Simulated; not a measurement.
## Calculated 17O NMR of the central transition for ZrO2

Cell: a refined structure from the COD, atoms as given.

```cif
data_ZrO2
_symmetry_space_group_name_H-M 'P2_1/c'
_symmetry_Int_Tables_number 14
_cell_length_a 5.0590
_cell_length_b 5.2097
_cell_length_c 5.1763
_cell_angle_alpha 90.000
_cell_angle_beta 98.276
_cell_angle_gamma 90.000
loop_
_atom_site_label
_atom_site_type_symbol
_atom_site_symmetry_multiplicity
_atom_site_Wyckoff_symbol
_atom_site_fract_x
_atom_site_fract_y
_atom_site_fract_z
Zr Zr 4 e 0.2753 0.0365 0.2101
O5 O 4 e 0.0827 0.3585 0.3176
O9 O 4 e 0.4436 0.7595 0.4903
```

One atom of each set is listed.

Computed with an electronic-structure code: DFT, PBE, plane waves and PAW (field gradients read without the response of the frozen cores, which leaves them typically 4 to 6 % off), scalar-relativistic, 420 eV cutoff, Γ-centred 4×4×4 k-points, Fermi–Dirac smearing 0.02 eV.

17O has I = 5/2 and Q = -25.58 mb (Pyykkö 2018); at 11.7 T its Larmor frequency is ν₀ = 67.6 MHz. Only the quadrupole interaction is simulated: positions count from each site's isotropic chemical shift, and J coupling is left out, as are shift anisotropy and dipolar coupling, which fast spinning averages.

**Question.** What does the 17O spectrum (fast magic-angle spinning) show for each site?

**Answer.** 

```csv
site,first shell,C_Q (MHz),η,P_Q (MHz),δ_QIS (ppm),breadth (kHz)
O5,3 Zr at 2.02–2.19 Å,-1.02,0.73,1.11,-1.62,0.251
O9,4 Zr at 2.13–2.22 Å,0.815,0.51,0.850,-0.950,0.149
```

δ_QIS = −(ν_Q²/30ν₀²)[I(I+1) − 3/4](1 + η²/3) × 10⁶ ppm with ν_Q = 3|C_Q|/[2I(2I−1)]; it falls as 1/B₀² in ppm, and the breadth as 1/B₀ in kHz.

At this cell the PBE pressure is 11 GPa, so with PBE the cell would grow if it were relaxed. The entry's cell may itself be off. The largest force is 0.3 eV/Å, so the atoms aren't at the calculated equilibrium and relaxing them would move these values. Without spin–orbit coupling (the program notes it for Zr) the gradients can shift by some per cent, and by up to a factor of two, as the program warns.

The run behind this (12 atoms in its input) took 14 s of wall time on one thread of Intel Xeon Platinum 8488C (Sapphire Rapids), with a peak memory of 0.52 GiB. The command was `dft run input.yaml --threads 1 --pin off --max-ram 3072MiB --backend cpu --events-out ev --progress --plain --runs-dir out`. The host was shared, so the time is rough. The program was a development build.
